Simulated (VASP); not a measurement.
Here is a VASP 6.6.1 calculation.

The input INCAR:

```
PREC = Accurate
ENCUT = 520
EDIFF = 1E-7
ISMEAR = 0
SIGMA = 0.02
LREAL = False
LASPH = True
NELM = 60
ALGO = Fast
ISIF = 2
LWAVE = False
LCHARG = True
GGA = PE
LELF = True
```

Contents of KPOINTS:

```
regular mesh
0
Gamma
  8 8 8
```

POSCAR

```
CuCl2
1.0
   -2.2548590000      2.2548590000      6.8599030000
    2.2548590000     -2.2548590000      6.8599030000
    2.2548590000      2.2548590000     -6.8599030000
Cu Cl
1 2
Direct
    0.0000000000      0.0000000000      0.0000000000
    0.0000000000      0.5000000000      0.5000000000
    0.5000000000      0.0000000000      0.5000000000
```

Potentials or basis: VASP PAW PBE potentials, release 64 (Cu, Cl).

Run with:

```sh
$ cat potpaw_PBE.64/Cu/POTCAR potpaw_PBE.64/Cl/POTCAR > POTCAR
$ mpirun -np 1 vasp_std > vasp.out
```

(1) Estimate the band gap on the k mesh.

(2) Estimate the pressure.

Results:

(1) none (metal or under the smearing width).

(2) 0.3 GPa.

Caveat: an odd number of electrons without spin polarisation forces a metal; a magnetic or distorted state may lie lower; the run has no spin polarisation; semilocal functionals often make such compounds metallic where correlation or magnetic order opens a gap, which also shifts bond lengths.

Time and hardware: the VASP run behind this (3 atoms in its input) took 6.5 min (wall time) on one MPI rank of Intel Xeon Platinum 8259CL (Skylake/Cascade Lake). The host was shared, so the time is rough.
